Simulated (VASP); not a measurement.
## Sb8Pt7 (a cell with a defect): single point with PBE

Sb8Pt7 (a cell with a defect):

```
Pt Sb
1.0
     4.11266    7.12332    0.00000
    -4.11266    7.12332    0.00000
     0.00000    0.00000    5.44902
Pt Sb
7 8
Cartesian
  0.0088 -0.0027 2.7276
  -2.0478 3.5592 0.0031
  -2.0475 3.5587 2.7276
  2.0650 3.5592 0.0032
  2.0649 3.5588 2.7277
  0.0088 7.1208 0.0033
  0.0088 7.1206 2.7278
  0.0087 2.2888 1.3168
  0.0087 4.7462 4.0098
  -2.1192 5.9748 1.3172
  -2.1193 8.2664 4.1383
  2.1368 5.9748 1.3172
  2.1370 8.2664 4.1384
  0.0087 9.4951 1.4458
  0.0087 11.9522 4.1380
```

```yaml
Program: VASP 6.6.1
Task: single point
Functional: PBE
Potentials_or_basis: VASP PAW PBE potentials, release 64 (Pt, Sb)
Cutoff: 520 eV
k_mesh: 2 × 2 × 3
Occupations: fermi-dirac, width 0.1 eV
Spin: no spin polarisation
```

The pressure is 5.6 GPa, the largest force is 0.012 eV/Å and the band gap on the k mesh is none (metal or under the smearing width).

Forces in eV/Å, atoms in the order of the input:
```
Pt   0.003 -0.001  0.000
Pt   0.004 -0.002  0.000
Pt   0.003 -0.001  0.001
Pt   0.004 -0.002  0.000
Pt   0.003 -0.002  0.000
Pt   0.002 -0.002  0.000
Pt   0.002 -0.001  0.001
Sb  -0.003  0.000  0.009
Sb  -0.003  0.002 -0.001
Sb  -0.002  0.002  0.010
Sb  -0.002  0.000 -0.009
Sb  -0.002  0.001  0.009
Sb  -0.002  0.003 -0.009
Sb  -0.003  0.001 -0.001
Sb  -0.003  0.003 -0.011
```

Stress tensor (GPa, compression positive):
```
5.38 0.00 0.00
0.00 5.37 0.00
0.00 0.00 6.11
```

Levels at points of the mesh, in eV from the Fermi level:
```
           k point  band 50  band 51  band 52  band 53  band 54  band 55  band 56  band 57  band 58  band 59
(0.00, 0.00, 0.00)    -2.08    -2.05    -2.05    -0.94    -0.94    -0.61     0.06     0.28     0.28     1.62
(0.50, 0.00, 0.00)    -1.67    -1.23    -1.09    -0.75    -0.45     0.20     0.40     0.54     1.07     1.08
(0.50, 0.50, 0.00)    -1.67    -1.23    -1.09    -0.75    -0.45     0.20     0.40     0.54     1.07     1.08
(0.00, 0.50, 0.00)    -1.67    -1.23    -1.09    -0.75    -0.45     0.20     0.40     0.54     1.07     1.08
```

Run time: 3.9 min on 1 thread of Intel(R) Xeon(R) Platinum 8488C (Sapphire Rapids) (shared host), peak memory 0.45 GiB.

Caveat: the k mesh is coarse (spacing up to 0.44 Å⁻¹), so the values aren't converged. Spin-orbit coupling is left out, which matters for the levels of Pt, Sb.
